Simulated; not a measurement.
A plane-wave DFT run (scalar-relativistic PAW potentials unless the input names others): input and command.

```yaml
crystal:
  lattice:
    - [2.9966046223, 0.0, 0.0]
    - [0.0, 2.9966046223, 0.0]
    - [0.0, 0.0, 2.9966046223]
  atoms:
    - { symbol: Al, position: [0.0, 0.0, 0.0] }
    - { symbol: Pt, position: [0.5, 0.5, 0.5] }
basis:
  ecutwfc: 420
kpoints:
  mp_grid: { grid: [0, 14, 14] }
hamiltonian:
  xc: pbe
scf:
  occupations: { method: gaussian, width: 0.1 }
  max_iter: 50
output:
  forces: true
  eigenvalues: true
  stress: true
```

```bash
dft run input.yaml --threads 1 --pin off --max-ram 1331MiB --backend cpu --events-out ev --progress --plain --runs-dir out
```

Q: What will the program do with this input?

A: The program refuses it, because of a mesh with a zero (kpoints.mp_grid.grid: [14, 14, 14] → [0, 14, 14]). With the sound run's settings it is accepted.

Abridged log:
```
Error: invalid value for `kpoints.mp_grid.grid`: each dimension must be in 1..=255
```